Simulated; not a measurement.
# Li₂Ti₃O₇, one structure, two calculations

Cell: a computed structure from the Materials Project (it need not be an observed phase).

Space group P2_1/m (No. 11); a = 7.5305, b = 3.7364, c = 9.3559 Å, β = 97.49°.

```
site  Wyckoff  site symmetry       x       y       z
 Li1       2e              m  0.5997  0.7500  0.8257
 Li3       2e              m  0.4252  0.7500  0.4053
 Ti5       2e              m  0.1653  0.7500  0.9680
 Ti7       2e              m  0.2661  0.7500  0.6586
 Ti9       2e              m  0.0519  0.7500  0.2784
 O11       2e              m  0.2576  0.7500  0.1644
 O13       2e              m  0.1791  0.7500  0.4499
 O15       2e              m  0.4925  0.7500  0.6245
 O17       2e              m  0.3553  0.7500  0.8720
 O19       2e              m  0.0078  0.7500  0.7577
 O21       2e              m  0.8034  0.7500  0.3349
 O23       2e              m  0.9057  0.7500  0.0485
```

One atom of each set is listed.

First run. Method: Kohn–Sham DFT, PBE, plane waves and PAW, scalar-relativistic, 420 eV cutoff, Γ-centred 4×7×3 k-points, Fermi–Dirac smearing 0.02 eV.

| site | V_zz (10²¹ V/m²) | η |
| --- | --- | --- |
| Li1 | -0.068 | 0.37 |
| Li3 | -0.13 | 0.27 |
| Ti5 | 3.64 | 0.93 |
| Ti7 | 1.20 | 0.53 |
| Ti9 | 1.48 | 0.31 |
| O11 | -0.91 | 0.01 |
| O13 | 1.19 | 0.16 |
| O15 | 1.53 | 0.76 |
| O17 | 1.33 | 0.95 |
| O19 | 1.51 | 0.69 |
| O21 | -2.84 | 0.72 |
| O23 | 1.95 | 0.77 |

Second run. The same atoms and settings, except that the functional is r2SCAN and the cutoff is 500 eV.

Question: What does the second run give?

Answer: 

| site | V_zz | η | change of V_zz |
| --- | --- | --- | --- |
| Li1 | -0.068 | 0.48 | 0.00 |
| Li3 | -0.13 | 0.22 | 0.00 |
| Ti5 | 3.58 | 0.89 | -0.06 |
| Ti7 | 1.20 | 0.73 | 0.00 |
| Ti9 | 1.43 | 0.16 | -0.05 |
| O11 | -0.84 | 0.27 | +0.07 |
| O13 | 1.36 | 0.14 | +0.17 |
| O15 | 1.49 | 0.45 | -0.04 |
| O17 | 1.31 | 0.79 | -0.02 |
| O19 | 1.59 | 0.60 | +0.08 |
| O21 | -3.11 | 0.62 | -0.27 |
| O23 | 2.05 | 0.75 | +0.10 |

The largest change of V_zz is on O21, from -2.84 to -3.11. In per cent, |V_zz| changes by -3 to 0 on Ti, -8 to +14 on O (all sites that start above 0.5). Where |V_zz| stays above 0.1, η moves most on O15, from 0.76 to 0.45.

With these PAW files V_zz is typically within 2 to 3 % of all-electron values, but misses above 10 % occur on Li.
For the second run: The largest force is 0.3 eV/Å, so the atoms aren't at the calculated equilibrium and relaxing them would move these values.

Of two timed runs behind this (inputs of 24 atoms), the shorter needed 1.8 min of wall time and the longer 3.1 min, on one thread of Arm Neoverse V1. Launch command: `dft run input.yaml --threads 1 --pin off --max-ram 2560MiB --backend cpu --events-out ev --progress --plain --runs-dir out`. The hosts were shared, so the times are rough. The program was a development build.
